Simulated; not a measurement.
## NiSe (Sederholmite) under changes of volume

One of the cells (15.545 Å³/atom); the others are scaled copies at fixed shape and fractional positions:

```xyz
4
Lattice="3.6613 0.0000 0.0000 -1.8307 3.1708 0.0000 0.0000 0.0000 5.3562" Properties=species:S:1:pos:R:3 pbc="T T T"
Se    1.8307    1.0569    4.0171
Se    0.0000    2.1139    1.3391
Ni    0.0000    0.0000    2.6781
Ni    0.0000    0.0000    0.0000
```

* Program: an electronic-structure code
* Functional: PBE
* Potentials or basis: JTH PAW
* Cutoff: 2400 eV (not typed: the program's choice for these potentials)
* k mesh: 8 × 8 × 5
* Occupations: fermi-dirac, width 0.05 eV
* Spin: collinear spin, ferromagnetic start
* Starting moments: [0.0, 0.0, 1.0, 1.0] μB

| volume (Å³/atom) | energy over the lowest point (meV/atom) | pressure (GPa) |
| --- | --- | --- |
| 14.613 | 26.16 | 9.0 |
| 14.923 | 11.82 | 5.8 |
| 15.234 | 3.31 | 3.0 |
| 15.545 | 0.00 | 0.5 |
| 15.856 | 1.32 | -1.8 |
| 16.167 | 6.77 | -3.8 |
| 16.478 | ? | ? |

Problem. What does the run at 16.478 Å³/atom give?

Solution. Energy over the lowest point 15.89 meV/atom; pressure -5.6 GPa.

Worked out: A Birch-Murnaghan fit of order 3 (a polynomial in V^(-2/3)) to the other rows has its minimum at 15.61 Å³/atom with B0 = V·E''(V) = 117 GPa and B' = 4.9 at fixed shape and positions, which overstates the stiffness. It gives 15.87 meV/atom at 16.478 Å³/atom, against the run's 15.89, and -dE/dV = -5.6 GPa, against -5.6.

Energies are extrapolated to zero smearing.

Caveats: the starting moments weren't kept.

Timing: 7 timed runs behind this (PBE single point; inputs of 4 atoms) took 94 s to 2 min of wall time each (median 1.8 min), on 2 threads of Intel Xeon at 2.5 GHz (Skylake/Cascade Lake). Launch command: `dft run input.yaml --threads 2 --pin off --max-ram 5120MiB --backend cpu --events-out ev --progress --plain --runs-dir out`. The hosts were shared with other jobs. The program was a development build.
